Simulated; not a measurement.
# GaAs: energy along a strain

GaAs, P6_3mc, a = 4.049 Å, c = 6.673 Å. This isn't the usual stable structure of the compound. The program: PBE, PAW, 420 eV, Γ-centred 12×12×6 mesh on 4 atoms, Gaussian smearing 0.03 eV; no spin polarisation. Cell vectors (Å): 4.049 0.000 0.000; -2.025 3.507 0.000; 0.000 0.000 6.673. The cell is strained by x per cent times the pattern (0 0 1 0 0 0) in the order xx yy zz yz xz xy (engineering shears), with fractional coordinates held. y is the free energy over the start, V0 = 23.688 Å³/atom. Points with a strain past 8.5 % were computed too (3) and aren't used here.

```
x (%) y (meV/atom)
-7.50             ?
-5.00         34.62
-2.50          7.99
 0.00          0.00
 2.50          6.42
 5.00         23.85
 7.50         49.66
```

Question: Fit y = c2 x² + c3 x³ to the other rows, get the stiffness along the pattern, and predict the missing energy.

Answer: Least squares on the rows shown. y = 1.1786 x² − 0.040001 x³. The clamped-ion stiffness p·C·p = 2 × 11.79 eV × 160.2 / 23.688 Å³ = 159 GPa, which is C33 in these axes. At x = -7.50 the fit asked for gives 83.17 meV/atom. The run gave 85.06 meV/atom, so the fit is 1.89 meV/atom too low, 2.2 % of the span of the series, against an rms of 0.34 meV/atom on the fitted rows. The row lies outside the fitted range. With a term in x⁴ added, a fit to the same known rows predicts 86.05 meV/atom, a smaller miss on the other side.

Cost: 10 runs of about 3.1 core-minutes in all, on AMD EPYC 7R43 (Zen 3) (shared hosts).